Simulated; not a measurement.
**Stress against strain in LiPt**

```yaml
crystal:
  lattice:
    - [2.72800, 0.00000, 0.00000]
    - [-1.36400, 2.36252, 0.00000]
    - [0.00000, 0.00000, 4.22600]
  atoms:
    - { symbol: Li, position: [0.00000, 0.00000, 0.50000] }
    - { symbol: Pt, position: [0.66667, 0.33333, 0.00000] }
```

Atoms are numbered in the order listed.

The cell is COD entry 1523302, as deposited and not checked against the literature; nothing was relaxed.

Spin polarisation is left out, and whether a magnetic state lies lower isn't shown here.

No spin–orbit coupling, which matters for the heavy atoms here.

Computed with DFT, PBEsol, all-electron LAPW, scalar-relativistic.

Numerical set-up: a Γ-centred 17×17×10 k mesh, Fermi–Dirac smearing of 0.03 eV, basis error target 0.5 meV/atom, no spin polarisation.

The strain is applied along the Cartesian axes of the cell as listed (the other components stay zero). Fractional coordinates are held (clamped ions).

σ is the change of stress from the unstrained cell, whose pressure is -1.63 GPa (positive in compression); in σ tension is positive, so slopes are stress–strain coefficients at that pressure. In a metal the k mesh adds noise.

Only quantities that a quadratic follows smoothly over the whole series are listed; rougher ones are left out.

```tsv
εxx = εyy	σzz (GPa)	σxx (GPa)
-0.0200	-1.64	-9.79
0.0000	0.00	0.00
0.0100	0.76	3.86
0.0200	1.65	7.05
```

(1) Fit the series and read off the stiffness at zero strain.

(2) One run, at εxx = εyy = -0.0100, is withheld. Predict its row.

Results:

(1) Least-squares fits y = p0 + p1 x + p2 x² to the rows give σzz (GPa): p1 = 81.8, p2 = 70; σxx (GPa): p1 = 421, p2 = -3400. So C13 + C23 = 82 GPa and C11 + C12 = 421 GPa, for these axes.

(2) The fits give -0.84, -4.55; the run gave -0.81, -4.50.

Run times: 5 timed runs behind this (inputs of 2 atoms) took 46 s to 1.8 min of wall time each (median 54 s), on one thread of Arm Neoverse V1 or Intel Xeon Platinum 8488C (Sapphire Rapids). Launch command: `dft run input.yaml --threads 1 --pin off --max-ram 3072MiB --backend cpu --events-out ev --progress --plain --runs-dir out`. The hosts were shared, so the times are rough. The program was a development build.
